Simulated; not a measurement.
**NaF with Se replacing F: Gradients around a point defect**

Defect: Se replacing F, cell charge -1, 54 atoms; a supercell of NaF (rock salt type, Fm-3m) built from a computed structure from the Materials Project (it need not be an observed phase), with all atoms left at the host's positions.

```cif
data_Na27SeF26
_symmetry_space_group_name_H-M 'Fm-3m'
_symmetry_Int_Tables_number 225
_cell_length_a 13.7154
_cell_length_b 13.7154
_cell_length_c 13.7154
_cell_angle_alpha 90.000
_cell_angle_beta 90.000
_cell_angle_gamma 90.000
loop_
_atom_site_label
_atom_site_type_symbol
_atom_site_symmetry_multiplicity
_atom_site_Wyckoff_symbol
_atom_site_fract_x
_atom_site_fract_y
_atom_site_fract_z
Na1 Na 32 f 0.3333 0.8333 0.8333
Na2 Na 24 e 0.5000 0.0000 0.8333
Na6 Na 48 h 0.8333 0.1667 0.0000
Na27 Na 4 a 0.0000 0.5000 0.5000
Se Se 4 b 0.5000 0.0000 0.0000
F29 F 48 i 0.6667 0.1667 0.0000
F32 F 32 f 0.8333 0.1667 0.1667
F42 F 24 e 0.0000 0.5000 0.3333
```

One atom of each set is listed; the run and its k-mesh use a cell of 54 atoms with edges of 9.70, 9.70, 9.70 Å.

The numbers come from a DFT calculation (PBE, plane waves and PAW, scalar-relativistic, 420 eV cutoff, Γ-centred 3×3×3 k-points, Fermi–Dirac smearing 0.01 eV, cell charge -1).

V_zz is the principal component of the electric field gradient with the largest magnitude, η = (V_xx − V_yy)/V_zz and C_Q = eQV_zz/h.

Moments used: Q(23Na) = 104.0 mb. A dash for C_Q marks nuclei without such a moment.

Task: What gradients do the nuclei at and around the defect feel?

Result: The run is not spin-polarised.

| site | atoms alike | distance (Å) | V_zz (10²¹ V/m²) | η | C_Q (MHz) |
| --- | --- | --- | --- | --- | --- |
| Se | 1 | 0.00 | 0.00 | – | – |
| Na2 | 6 | 2.29 | -1.81 | 0.00 | -4.55 |
| F29 | 12 | 3.23 | -1.24 | 0.06 | – |
| Na1 | 8 | 3.96 | -0.095 | 0.00 | -0.239 |
| F42 | 6 | 4.57 | -0.24 | 0.00 | – |
| Na6 | 12 | 5.11 | 0.12 | 0.19 | 0.290 |
| F32 | 8 | 5.60 | 0.26 | 0.00 | – |
| Na27 | 1 | 6.86 | 0.00 | – | 0 |

In the pure host every site is cubic and has no gradient, so all of these come from the defect and its images.

The impurity has 6 Na at 2.29 Å.

The defect repeats with the cell of 54 atoms, so it feels its images. Na6, F32 and Na27 lie about as near to a second image as to the first, so V_zz and η there (zeros too) aren't those beside a lone defect. A uniform background compensates the cell's charge. The cell keeps the host's lattice, and with the defect in it the PBE pressure is 8 GPa (in a charged cell this depends on the convention for the mean potential). The neighbours have not yet relaxed around the defect (largest force 2.4 eV/Å), and relaxing can change the values around it severalfold.

Hardware: 1 thread of AMD EPYC 7R32 (Zen 2) (x86_64; 4 cores open to the job, memory cap 3.0 GiB, no GPU), a shared host with a load of 0.3 a core. Wall time 83 s, CPU time 83 s, peak memory 1.6 GiB.
